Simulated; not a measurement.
Geometry optimisation: input, command and trajectory.

```yaml
crystal:
  lattice:
    - [3.4284471941, 0.0, 0.0]
    - [0.0, 3.4284471941, 0.0]
    - [0.0, 0.0, 3.4284471941]
  atoms:
    - { symbol: "Y", position: [0.5, 0.5, 0.5] }
    - { symbol: Cu, position: [0.0, 0.0, 0.0] }
basis:
  ecutwfc: 420
kpoints:
  mp_grid: { grid: [12, 12, 12] }
hamiltonian:
  xc: pbesol
scf:
  occupations: { method: gaussian, width: 0.1 }
output:
  forces: true
  stress: true
  eigenvalues: true
relax:
  adjacent_minimum: "off"
  f_tol: 0.01
  max_steps: 60
  cell: { stress_tol: 0.1 }
```

```bash
dft run input.yaml --threads 1 --pin off --max-ram 2560MiB --backend cpu --events-out ev --progress --plain --runs-dir out
```

Theory: DFT PBEsol, scalar-relativistic, plane waves, PAW.

Of 4 frames 3 are shown, positions in Å and forces in eV/Å; the SCF threshold varies from step to step. Steps run on the plane waves of an earlier cell, with a Pulay correction in the pressure. The basis is chosen afresh for the last frame, the zero of the energies, and at times for earlier ones too; energy and pressure step there, also at an unchanged geometry.

```xyz
2
Lattice="3.4284 0.0000 0.0000 0.0000 3.4284 0.0000 0.0000 0.0000 3.4284" Properties=species:S:1:pos:R:3:forces:R:3 pbc="T T T" step=1 free_energy_over_end_meV_per_atom=0.06 pressure_GPa=-0.27
Y     1.7142    1.7142    1.7142    0.0000    0.0000    0.0000
Cu    0.0000    0.0000    0.0000    0.0000    0.0000    0.0000
2
Lattice="3.4217 0.0000 0.0000 0.0000 3.4217 0.0000 0.0000 0.0000 3.4217" Properties=species:S:1:pos:R:3:forces:R:3 pbc="T T T" step=2 free_energy_over_end_meV_per_atom=0.01 pressure_GPa=0.19
Y     1.7108    1.7108    1.7108    0.0000    0.0000    0.0000
Cu    0.0000    0.0000    0.0000    0.0000    0.0000    0.0000
2
Lattice="3.4245 0.0000 0.0000 0.0000 3.4245 0.0000 0.0000 0.0000 3.4245" Properties=species:S:1:pos:R:3:forces:R:3 pbc="T T T" step=4 free_energy_over_end_meV_per_atom=0.00 pressure_GPa=0.00
Y     1.7122    1.7122    1.7122    0.0000    0.0000    0.0000
Cu    0.0000    0.0000    0.0000    0.0000    0.0000    0.0000
```

The run took 14 s on 1 thread of Arm Neoverse V1, on a shared host, peak memory 0.36 GiB.